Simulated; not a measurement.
Runs of the program on TiRh. It takes space group P4/mmm (No. 123, tetragonal). The conventional cell has a = 2.988 Å, b = 2.988 Å, c = 3.350 Å, α = 90.00°, β = 90.00°, γ = 90.00°. Rh (site symmetry 4/mmm) has 8 Ti at 2.70 Å and 4 Rh at 2.99 Å as nearest neighbours. Around Ti (site symmetry 4/mmm) lie 8 Rh at 2.70 Å and 4 Ti at 2.99 Å.

| task | level | potentials or basis | spin | k mesh | cutoff (eV) | basis error allowed | pressure (GPa) |
| --- | --- | --- | --- | --- | --- | --- | --- |
| band structure | r2SCAN | all-electron LAPW, scalar-relativistic | off | 9 × 9 × 8 | 264 | 0.001 eV/atom | (a) |
| band structure | PBEsol | all-electron LAPW, scalar-relativistic | off | 7 × 7 × 6 | 263 | 0.001 eV/atom | -6.9 |
| band structure | PBEsol | all-electron LAPW, relativistic spinors | SOC, no magnetisation | 7 × 7 × 6 | 265 | 0.001 eV/atom | -6.9 |
| band structure | PBEsol | all-electron LAPW, non-relativistic | off | 9 × 9 × 8 | 264 | 0.001 eV/atom | -2.3 |

Alike in all rows: cell as given; smearing fermi-dirac 0.05 eV.

Q: Estimate the missing entries.

A: (a) -3.0.

Caveats: the k mesh is thin for a metal, which can move the energy by tens of meV per atom (some runs); relativity is left out, which matters for the heavier elements (some runs).

Not every run made on this cell is shown here.

Run times: 4 timed runs behind this (inputs of 2 atoms) took 17 s to 3.3 min of wall time each, on one thread of Intel Xeon 6975P-C (Granite Rapids) or Intel Xeon at 2.5 GHz (Skylake/Cascade Lake). The hosts were shared, and the program was a development build.
